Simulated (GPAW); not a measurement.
# Ag (Im-3m) in GPAW: notebook, part 2 of 2

GPAW 26.7.0. Earlier steps stand in the parts before.

**5. Relaxation of cell and atoms, PBEsol+D3(BJ)+ATM**

File run.py:

```python
from ase import Atoms
from ase.calculators.mixing import SumCalculator
from ase.filters import FrechetCellFilter
from ase.io import write
from ase.optimize import BFGS
from dftd3.ase import DFTD3
from gpaw import GPAW, PW, setup_paths

setup_paths.insert(0, '.')

atoms = Atoms(['Ag'],
              cell=[[-1.655654, 1.655654, 1.655654],
                    [1.655654, -1.655654, 1.655654],
                    [1.655654, 1.655654, -1.655654]],
              scaled_positions=[[0.0, 0.0, 0.0]],
              pbc=True)

calc = GPAW(mode=PW(600),
            xc='PBEsol',
            kpts={'size': (11, 11, 11), 'gamma': True},
            occupations={'name': 'fermi-dirac', 'width': 0.05},
            nbands=18,
            convergence={'density': 1e-05, 'forces': 0.0001},
            maxiter=150,
            txt='gpaw.txt')
atoms.calc = SumCalculator([calc, DFTD3(damping='d3bj', params_tweaks=dict(method='pbesol', atm=True))])
opt = BFGS(FrechetCellFilter(atoms), trajectory='relax.traj', logfile='-')
done = opt.run(fmax=0.02, steps=60)
calc.write('gs.gpw')
write('result.traj', atoms)
print('Converged:', done)
print('Cell:', atoms.cell.cellpar().round(4))
print('Volume:', round(atoms.get_volume(), 4))
print(atoms.get_scaled_positions().round(5))
```

Potentials or basis: PAW data sets generated in the run's folder for this functional, pw.

Launch:

```console
$ gpaw-setup -f PBEsol Ag
$ OMP_NUM_THREADS=1 python run.py
```

gpaw.txt:

```text
__  _  _
 | _ |_)|_||  |
 |__||  | ||/\| - 26.7.0

Input parameters:
  mode=PW(ecut=600.0),
  convergence={'density': 1e-05, 'forces': 0.0001},
  kpts=MonkhorstPack(size=(11, 11, 11), gamma=True),
  maxiter=150,
  nbands=18,
  occupations=Occupations(name='fermi-dirac', width=0.05),
  xc=XC(name='PBEsol')

Diagonalizing LCAO Hamiltonian
Converting LCAO to pw mode

       Ag

Atoms  # Å, Bohr magnetons
|   | symbol |        x |        y |        z |    initial magnetic moments |
|---|--------|----------|----------|----------|-----------------------------|
| 0 |     Ag | 0.000000 | 0.000000 | 0.000000 | ( 0.0000,  0.0000,  0.0000) |

Unit cell  # Å
| periodic |         x |         y |         z |  lengths |     angles |
|----------|-----------|-----------|-----------|----------|------------|
|      yes | -1.655654 |  1.655654 |  1.655654 | 2.867677 | 109.471221 |
|      yes |  1.655654 | -1.655654 |  1.655654 | 2.867677 | 109.471221 |
|      yes |  1.655654 |  1.655654 | -1.655654 | 2.867677 | 109.471221 |
[... 216 lines left out ...]
No gap
No difference between direct/indirect transitions

Stress tensor  # eV/Ang^3
|        x |        y |        z |
|----------|----------|----------|
| 0.045278 | 0.000000 | 0.000000 |
| 0.000000 | 0.045278 | 0.000000 |
| 0.000000 | 0.000000 | 0.045278 |

Forces  # eV/Ang
|        x |       y |        z |
|----------|---------|----------|
| -0.00000 | 0.00000 | -0.00000 |  # Ag   0

Interpolating wave functions to new cell

       Ag
[... 228 lines left out ...]
No gap
No difference between direct/indirect transitions

Stress tensor  # eV/Ang^3
|        x |         y |         z |
|----------|-----------|-----------|
| 0.016684 |  0.000000 |  0.000000 |
| 0.000000 |  0.016684 | -0.000000 |
| 0.000000 | -0.000000 |  0.016684 |

Forces  # eV/Ang
|       x |        y |       z |
|---------|----------|---------|
| 0.00000 | -0.00000 | 0.00000 |  # Ag   0

Interpolating wave functions to new cell

       Ag
[... 228 lines left out ...]
No gap
No difference between direct/indirect transitions

Stress tensor  # eV/Ang^3
|         x |         y |         z |
|-----------|-----------|-----------|
| -0.039660 | -0.000000 |  0.000000 |
| -0.000000 | -0.039660 |  0.000000 |
|  0.000000 |  0.000000 | -0.039660 |

Forces  # eV/Ang
|       x |       y |       z |
|---------|---------|---------|
| 0.00000 | 0.00000 | 0.00000 |  # Ag   0

Interpolating wave functions to new cell

       Ag
[... 175 lines left out ...]
SCF iterations
|iter     | |      energy | eigst |  dens |force |
|---------|-|-------------|-------|-------|------|
|iter:   1| |   -3.425163 | -2.45 |       |      |
|iter:   2| |   -3.422473 | -5.56 | -2.04 |      |
|iter:   3| |   -3.414693 | -4.76 | -2.09 |      |
|iter:   4| |   -3.414788c| -5.34 | -2.95 |      |
|iter:   5| |   -3.414861c| -5.14 | -3.23 |      |
|iter:   6| |   -3.414861c| -7.92c| -4.28 |      |
|iter:   7| |   -3.414862c| -8.11c| -4.53 |      |
|iter:   8| |   -3.414862c| -9.55c| -5.81c|      |
|iter:   9| |   -3.414862c| -9.76c| -6.12c|-24.63c|

Converged in 9 steps
Energy contributions relative to reference atoms: (reference = -144528.967577)
[... 38 lines left out ...]
No gap
No difference between direct/indirect transitions

Stress tensor  # eV/Ang^3
|         x |         y |         z |
|-----------|-----------|-----------|
| -0.026219 |  0.000000 | -0.000000 |
|  0.000000 | -0.026219 |  0.000000 |
| -0.000000 |  0.000000 | -0.026219 |

Forces  # eV/Ang
|        x |        y |        z |
|----------|----------|----------|
| -0.00000 | -0.00000 | -0.00000 |  # Ag   0

# Writing to gs.gpw (mode='')
```

stdout:

```text
Step          Energy          fmax
BFGS:    0       -3.845545        1.241064
BFGS:    1       -3.898081        0.718540
BFGS:    2       -3.918507        0.185840
BFGS:    3       -3.919811        0.019180
Converged: True
Cell: [  2.7632   2.7632   2.7632 109.4712 109.4712 109.4712]
Volume: 16.2417
[[0. 0. 0.]]
```

Results:

```yaml
Free_energy: -3.9222 eV
Relaxed_volume: 16.24 Å³/atom
Relaxed_cell: a = 2.763 Å, b = 2.763 Å, c = 2.763 Å, α = 109.47°, β = 109.47°, γ = 109.47°
Space_group_after_relaxing_to_0.05_Å: Im-3m (No. 229)
Energy_gained_by_relaxing: 74.3 meV/atom
Ionic_steps: 4
Pressure_after_relaxing: -0.2 GPa
Band_gap_on_the_k_mesh: none (metal or under the smearing width)
Dispersion_energy_per_atom: -0.505 eV
```

Step by step:
| step | energy change (eV) | largest force (eV/Å) | pressure (GPa) | volume (Å³) |
| --- | --- | --- | --- | --- |
| 1 | 0.0000 | 0.0000 | -10.95 | 18.15 |
| 2 | -0.0525 | 0.0000 | -6.69 | 17.21 |
| 3 | -0.0730 | 0.0000 | 1.86 | 16.00 |
| 4 | -0.0743 | 0.0000 | -0.19 | 16.24 |

Final structure:
```xyz
1
Lattice="-1.5954 1.5954 1.5954 1.5954 -1.5954 1.5954 1.5954 1.5954 -1.5954" Properties=species:S:1:pos:R:3 pbc="T T T"
Ag    0.0000    0.0000    0.0000
```

Caveat: the real-space grid changes only in steps as the cell moves; pairwise dispersion overbinds metals, which lowers pressure and volume.

**6. Relaxation of cell and atoms, PBEsol+D4**

run.py, as its differences from that of step 5:

```diff
@@ -5,3 +5,3 @@
 from ase.optimize import BFGS
-from dftd3.ase import DFTD3
+from dftd4.ase import DFTD4
 from gpaw import GPAW, PW, setup_paths
@@ -25,3 +25,3 @@
             txt='gpaw.txt')
-atoms.calc = SumCalculator([calc, DFTD3(damping='d3bj', params_tweaks=dict(method='pbesol', atm=True))])
+atoms.calc = SumCalculator([calc, DFTD4(method='pbesol')])
 opt = BFGS(FrechetCellFilter(atoms), trajectory='relax.traj', logfile='-')
```

Potentials or basis: PAW data sets generated in the run's folder for this functional, pw.

Launch:

```console
$ gpaw-setup -f PBEsol Ag
$ OMP_NUM_THREADS=1 python run.py
```

gpaw.txt:

```text
__  _  _
 | _ |_)|_||  |
 |__||  | ||/\| - 26.7.0

Input parameters:
  mode=PW(ecut=600.0),
  convergence={'density': 1e-05, 'forces': 0.0001},
  kpts=MonkhorstPack(size=(11, 11, 11), gamma=True),
  maxiter=150,
  nbands=18,
  occupations=Occupations(name='fermi-dirac', width=0.05),
  xc=XC(name='PBEsol')

Diagonalizing LCAO Hamiltonian
Converting LCAO to pw mode

       Ag

Atoms  # Å, Bohr magnetons
|   | symbol |        x |        y |        z |    initial magnetic moments |
|---|--------|----------|----------|----------|-----------------------------|
| 0 |     Ag | 0.000000 | 0.000000 | 0.000000 | ( 0.0000,  0.0000,  0.0000) |

Unit cell  # Å
[... 726 lines left out ...]
| -0.00000 | 0.00000 | -0.00000 |  # Ag   0

Interpolating wave functions to new cell

       Ag

Atoms  # Å, Bohr magnetons
|   | symbol |         x |        y |         z |    initial magnetic moments |
|---|--------|-----------|----------|-----------|-----------------------------|
| 0 |     Ag | -0.000000 | 0.000000 | -0.000000 | ( 0.0000,  0.0000,  0.0000) |

Unit cell  # Å
| periodic |         x |         y |         z |  lengths |     angles |
|----------|-----------|-----------|-----------|----------|------------|
|      yes | -1.600195 |  1.600195 |  1.600195 | 2.771618 | 109.471221 |
|      yes |  1.600195 | -1.600195 |  1.600195 | 2.771618 | 109.471221 |
|      yes |  1.600195 |  1.600195 | -1.600195 | 2.771618 | 109.471221 |
[... 163 lines left out ...]
SCF iterations
|iter     | |      energy | eigst |  dens |force |
|---------|-|-------------|-------|-------|------|
|iter:   1| |   -3.425689 | -2.59 |       |      |
|iter:   2| |   -3.423740 | -5.69 | -2.11 |      |
|iter:   3| |   -3.418110c| -4.90 | -2.17 |      |
|iter:   4| |   -3.418178c| -5.49 | -3.03 |      |
|iter:   5| |   -3.418230c| -5.28 | -3.30 |      |
|iter:   6| |   -3.418231c| -8.06c| -4.35 |      |
|iter:   7| |   -3.418231c| -8.25c| -4.60 |      |
|iter:   8| |   -3.418231c| -9.68c| -5.88c|      |
|iter:   9| |   -3.418231c| -9.90c| -6.18c|-24.83c|

Converged in 9 steps
Energy contributions relative to reference atoms: (reference = -144528.967577)
[... 41 lines left out ...]
Stress tensor  # eV/Ang^3
|         x |         y |         z |
|-----------|-----------|-----------|
| -0.018591 | -0.000000 |  0.000000 |
| -0.000000 | -0.018591 |  0.000000 |
|  0.000000 |  0.000000 | -0.018591 |

Forces  # eV/Ang
|        x |        y |       z |
|----------|----------|---------|
| -0.00000 | -0.00000 | 0.00000 |  # Ag   0

# Writing to gs.gpw (mode='')
```

stdout:

```text
Step          Energy          fmax
BFGS:    0       -3.700760        1.118595
BFGS:    1       -3.743530        0.651978
BFGS:    2       -3.760860        0.152695
BFGS:    3       -3.761786        0.014789
Converged: True
Cell: [  2.7716   2.7716   2.7716 109.4712 109.4712 109.4712]
Volume: 16.39
[[0. 0. 0.]]
```

What came out:

```yaml
Free_energy: -3.7641 eV
Relaxed_volume: 16.39 Å³/atom
Relaxed_cell: a = 2.772 Å, b = 2.772 Å, c = 2.772 Å, α = 109.47°, β = 109.47°, γ = 109.47°
Space_group_after_relaxing_to_0.05_Å: Im-3m (No. 229)
Energy_gained_by_relaxing: 61.0 meV/atom
Ionic_steps: 4
Pressure_after_relaxing: -0.1 GPa
Band_gap_on_the_k_mesh: none (metal or under the smearing width)
Dispersion_energy_per_atom: -0.344 eV
```

The path:
| step | energy change (eV) | largest force (eV/Å) | pressure (GPa) | volume (Å³) |
| --- | --- | --- | --- | --- |
| 1 | 0.0000 | 0.0000 | -9.87 | 18.15 |
| 2 | -0.0428 | 0.0000 | -6.04 | 17.30 |
| 3 | -0.0601 | 0.0000 | 1.51 | 16.18 |
| 4 | -0.0610 | 0.0000 | -0.14 | 16.39 |

Final structure:
```cif
data_structure
_symmetry_space_group_name_H-M 'P 1'
_symmetry_Int_Tables_number 1
_cell_length_a 2.7716
_cell_length_b 2.7716
_cell_length_c 2.7716
_cell_angle_alpha 109.471
_cell_angle_beta 109.471
_cell_angle_gamma 109.471
_cell_volume 16.39
loop_
_atom_site_label
_atom_site_type_symbol
_atom_site_fract_x
_atom_site_fract_y
_atom_site_fract_z
_atom_site_occupancy
Ag1 Ag 0.00000 0.00000 0.00000 1
```

Levels at points of the mesh, in eV from the Fermi level:
| k point | band 6 | band 7 | band 8 | band 9 | band 10 | band 11 | band 12 | band 13 |
| --- | --- | --- | --- | --- | --- | --- | --- | --- |
| (0.00, 0.00, 0.00) | -4.99 | -4.99 | -3.55 | -3.55 | 18.36 | 18.36 | 18.36 | 24.66 |

Caveat: the real-space grid changes only in steps as the cell moves; pairwise dispersion overbinds metals, which lowers pressure and volume.

**7. Overview**

```csv
level,gap on the mesh (eV),pressure (GPa),relaxed volume (Å³/atom)
PBEsol,none,-0.1,16.80
PBEsol+D3,none,-0.2,16.32
PBEsol+D3(BJ),none,0.0,16.05
PBEsol+D3(BJ)+ATM,none,-0.2,16.24
PBEsol+D4,none,-0.1,16.39
```

Alike in all rows: task relaxation of cell and atoms; potentials or basis PAW data sets generated in the run's folder for this functional, pw; no spin polarisation; cell relaxed; k mesh 11 × 11 × 11; cutoff (eV) 600; smearing fermi-dirac 0.05 eV.

Caveats: the real-space grid changes only in steps as the cell moves; pairwise dispersion overbinds metals, which lowers pressure and volume (some runs).

Total energies depend on the potentials used, so only differences within one code and one set of settings carry meaning.
